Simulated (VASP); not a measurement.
Crystal: La2SeO2.

```xyz
5
Lattice="4.0700 0.0000 0.0000 -2.0350 3.5247 0.0000 0.0000 0.0000 7.1240" Properties=species:S:1:pos:R:3 pbc="T T T"
La    2.0350    1.1749    5.0580
La    0.0000    2.3498    2.0660
Se    0.0000    0.0000    0.0000
O     2.0350    1.1749    2.7071
O     0.0000    2.3498    4.4169
```

* Program: VASP 6.6.1
* Task: single point
* Functional: PBE
* Potentials or basis: VASP PAW PBE potentials, release 64 (La, Se, O)
* Cutoff: 520 eV
* k mesh: 8 × 8 × 4
* Occupations: fermi-dirac, width 0.05 eV
* Spin: no spin polarisation

On this cell: pressure 2.7 GPa; largest force 0.314 eV/Å; band gap on the k mesh 2.42 eV, indirect (least direct gap 2.54 eV).

The same run follows on a disturbed copy (atoms moved at random, drawn with an rms of 0.05 Å):

```xyz
5
Lattice="4.0700 0.0000 0.0000 -2.0350 3.5247 0.0000 0.0000 0.0000 7.1240" Properties=species:S:1:pos:R:3 pbc="T T T"
La    2.0283    1.1074    5.0691
La   -0.0095    2.3707    2.0434
Se    0.0395    0.0214    0.0033
O     2.0238    1.1689    2.6827
O     0.0245    2.3604    4.4547
```

**Question.** What changes?

**Answer.** The energy moves by +2.5 meV/atom; pressure 2.4 GPa; largest force 0.488 eV/Å; band gap on the k mesh 2.46 eV, indirect (least direct gap 2.55 eV).

Forces on the atoms (eV/Å):
```
La   0.147  0.448  0.123
La   0.096 -0.132  0.038
Se  -0.184 -0.132  0.010
O    0.075  0.058 -0.106
O   -0.134 -0.242 -0.065
```

Stress tensor (GPa, compression positive):
```
 2.03 -0.18 -0.06
-0.18  2.52  0.33
-0.06  0.33  2.52
```

Caveats: spin-orbit coupling is left out, which moves the levels of the heavy elements.

A k mesh can miss the band edges.

Cost: of two timed runs behind this (PBE single point; inputs of 5 atoms), the shorter took 1.8 min of wall time and the longer 5.2 min, on one MPI rank of Intel Xeon 6975P-C (Granite Rapids). Launch command: `mpirun -np 1 vasp_std > vasp.out`. The hosts were shared with other jobs.
